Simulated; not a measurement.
# ZrRu: energy less free atoms and pressure against volume scale

Periodic Kohn-Sham DFT of a crystal at fixed atoms, scaled to volume_scale times the given cell; pressure positive in compression, energy less spherical unpolarised free atoms, largest_vzz the field gradient of largest size among the nuclei. The results are calculated, by an electronic-structure code.

The cell before it is scaled or strained (space group Pm-3m, No. 221):
```
ZrRu
1.0
      3.2500     0.0000     0.0000
      0.0000     3.2500     0.0000
      0.0000     0.0000     3.2500
Zr Ru
1 1
Direct
  0.50000 0.50000 0.50000
  0.00000 0.00000 0.00000
```

Settings of every row: method all-electron LAPW; functional PBEsol; relativity scalar; k mesh 13x13x13; filling fermi-dirac; smearing width 0.08 eV; basis error target 0.25 meV/atom; nucleus gaussian.

Atom start moment: 0 on all atoms.

| row | volume scale | V (Å³/atom) | energy less free atoms (eV/atom) | pressure (GPa) |
| --- | --- | --- | --- | --- |
| 1 | 0.94 | 16.134 | -9.626 | 9.945 |
| 2 | 0.96 | 16.478 | -9.642 | 5.116 |
| 3 | 0.98 | 16.821 | -9.6483 | 0.762 |
| 4 | 0.99 | 16.992 | -9.648 | -1.251 |
| 5 | 1 | 17.164 | -9.6456 | -3.161 |
| 6 | 1.01 | 17.336 | ? | ? |
| 7 | 1.02 | 17.507 | -9.635 | -6.691 |
| 8 | 1.04 | 17.851 | -9.6172 | -9.867 |
| 9 | 1.06 | 18.194 | -9.5929 | -12.722 |

Question: what energy less free atoms and pressure should row 6 give?

Worked fit of energy less free atoms. Take u = (V_r/V)^(2/3) − 1 with V_r = 17.078 Å³ an atom, which is twice the finite (Eulerian) strain; such expansions in the strain, on which the Birch-Murnaghan equation of state is built, carry the rest volume and the bulk modulus. The shown rows have u = 0.03864, 0.02413, 0.01016, 0.00337, -0.00334, -0.0164, -0.02908, -0.04132. Least squares give energy less free atoms = −9.64706 − 0.3519 × u + 23.211 × u² eV/atom; a straight line predicts inner rows, each left out in turn, worse (root mean square 0.012 against 4.8e-05 eV/atom). The rows lie off it by 0.0000, 0.0000, -0.0001, 0.0000, 0.0000, 0.0000, 0.0000, 0.0000. Its lowest point lies at u = 0.0076, or V = 16.89 Å³ an atom, and the curvature there gives the bulk modulus at fixed shape and fractions, B = (4/9)(1 + u)² E″(u)/V = 199 GPa. The withheld row has u = -0.00995, so the fit gives −9.64706 − 0.3519 × (-0.00995) + 23.211 × (-0.00995)² = -9.6413 eV/atom.

The calculation gave -9.6413 eV/atom. The fit meets it to the printed digit.

Worked fit of pressure. Take u = (V_r/V)^(2/3) − 1 with V_r = 17.078 Å³ an atom, which is twice the finite (Eulerian) strain; such expansions in the strain, on which the Birch-Murnaghan equation of state is built, carry the rest volume and the bulk modulus. The shown rows have u = 0.03864, 0.02413, 0.01016, 0.00337, -0.00334, -0.0164, -0.02908, -0.04132. Least squares give pressure = −2.2154 + 285.438 × u + 757.4 × u² GPa; a straight line predicts inner rows, each left out in turn, worse (root mean square 0.39 against 0.0061 GPa). The rows lie off it by 0.000, 0.003, -0.001, -0.006, -0.001, 0.002, 0.008, -0.005 (root mean square 0.0042 GPa). The pressure vanishes at u = 0.0076, or V = 16.88 Å³ an atom, and there the bulk modulus at fixed shape and fractions is B = −V dP/dV = (2/3)(1 + u) dP/du = 199 GPa. The withheld row has u = -0.00995, so the fit gives −2.2154 + 285.438 × (-0.00995) + 757.4 × (-0.00995)² = -4.981 GPa.

The calculation gave -4.973 GPa. The fit lies 0.008 GPa (0.035 % of the column's range) below it; its largest miss of a shown row is 0.008 GPa.

Run times: 9 timed runs behind this (inputs of 2 atoms) needed 30 to 66 s of wall time each (median 47 s), on one thread of Intel Xeon 6975P-C (Granite Rapids) or Intel Xeon Platinum 8488C (Sapphire Rapids). Launch command: `dft run input.yaml --threads 1 --pin off --max-ram 3072MiB --backend cpu --events-out ev --progress --plain --runs-dir out`. The hosts were shared with other jobs. The program was a development build.
